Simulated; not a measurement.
## Debugging a calculation of AgCl

The input below was meant for crystalline AgCl, with PBE, plane waves and PAW.

```yaml
crystal:
  lattice:
    - [6.4892710757, 0.0, 0.0]
    - [0.0, 6.4892710757, 0.0]
    - [0.0, 0.0, 6.4892710757]
  atoms:
    - { symbol: Ag, position: [0.0, 0.0, 0.0] }
    - { symbol: Cl, position: [0.5, 0.5, 0.5] }
basis:
  ecutwfc: 420
kpoints:
  mp_grid: { grid: [4, 4, 4] }
hamiltonian:
  xc: pbe
scf:
  occupations: { method: gaussian, width: 0.1 }
output:
  forces: true
  stress: true
  eigenvalues: true
```

The program printed (HF is the Harris–Foulkes energy, dr2 the density residual in eV):

```text
Space group: Pm-3m (ITA 221), of the structure as read, at distance tolerance 6.5e-5 Å
k-points: 10 of 64
Initial density: superposition of atomic densities, corrected by the library's trained network
SCF iter   1: HF=-8669.725620 eV  Δρ=2.17e-2  dr2=6.03e0
SCF iter   2: HF=-8667.400952 eV  Δρ=1.03e-2  dr2=1.71e0
SCF iter   3: HF=-8668.912835 eV  Δρ=3.96e-2  dr2=1.89e1  recentre
SCF iter   4: HF=-8668.134128 eV  Δρ=1.54e-2  dr2=3.28e0
   ...
SCF iter  16: HF=-8666.973104 eV  Δρ=1.31e-5  dr2=1.12e-6
SCF iter  17: HF=-8666.973048 eV  Δρ=8.73e-6  dr2=6.10e-7
SCF iter  18: F=-8666.973048 eV  HF=-8666.973048 eV  Δρ=3.26e-6  dr2=8.71e-8
SCF 1 converged in 18 iterations: F = -8666.973048 eV  dr2 = 8.71e-8
Following the negative reading down, search 1: the free energy F (with its fill's electron-count term) along its direction. At the converged state itself: F - F(close) = -1.819e-11 eV
  point 1 (+, 4.0e-4 eV away): F - F(close) = +2.074e-1 eV
  point 2 (-, 4.0e-4 eV away): F - F(close) = +5.568e-1 eV
The SCF converged. Along the directions that its mixing steps explored, a Ritz value of the dielectric operator 1 − χ₀K read negative at each of the last 4 readings (its real part and the size of its imaginary part sum to between -246 and -1.7).
The result is that of the SCF whose close was followed: no lower state was reached; 0 iterations were spent on what was left
SCF converged after 18 iterations
Free energy (F): -8666.973048 eV
E sigma→0 (E₀):  -8666.953200 eV
Entropy (-TS):   -0.039698 eV (-19.849 meV/atom)
Fermi energy:    -3.613572 eV
--- Forces (eV/Å), atoms counted from 1 ---
  atom   1  Ag    -0.00000000    -0.00000000    -0.00000000
  atom   2  Cl     0.00000000     0.00000000     0.00000000
--- Stress (GPa, compression-positive) ---
       -0.524480       0.000000       0.000000
        0.000000      -0.524480       0.000000
        0.000000       0.000000      -0.524480
  P = ⅓ Tr σ = -0.5245 GPa (-5.245 kbar)
```

Question: The run finished without an error. What is wrong all the same?

Answer: The fault is lattice vectors in bohr read as angstrom. Every length is 1.89 times too long, so the atoms are nearly free. The cure is the vectors in angstrom.

Mended input, as a difference (which also takes the mesh and smearing of the reference run):

```diff
 crystal:
   lattice:
-    - [6.4892710757, 0.0, 0.0]
-    - [0.0, 6.4892710757, 0.0]
-    - [0.0, 0.0, 6.4892710757]
+    - [3.433973, 0.0, 0.0]
+    - [0.0, 3.433973, 0.0]
+    - [0.0, 0.0, 3.433973]
 kpoints:
-  mp_grid: { grid: [4, 4, 4] }
+  mp_grid: { grid: [10, 10, 10] }
 scf:
-  occupations: { method: gaussian, width: 0.1 }
+  occupations: { method: gaussian, width: 0.02 }
```

Result of the mended run: a gap on the mesh of 0.57 eV, a pressure of -0.13 GPa. The faulty run's energy lay 1.83 eV per atom higher.

This CsCl-type form isn't the usual stable structure of the compound.

Timing: of two timed runs behind this (PBE single point; inputs of 2 atoms), the shorter needed 0.99 s of wall time and the longer 3 s, on 2 threads (processor not recorded). The program was a development build.
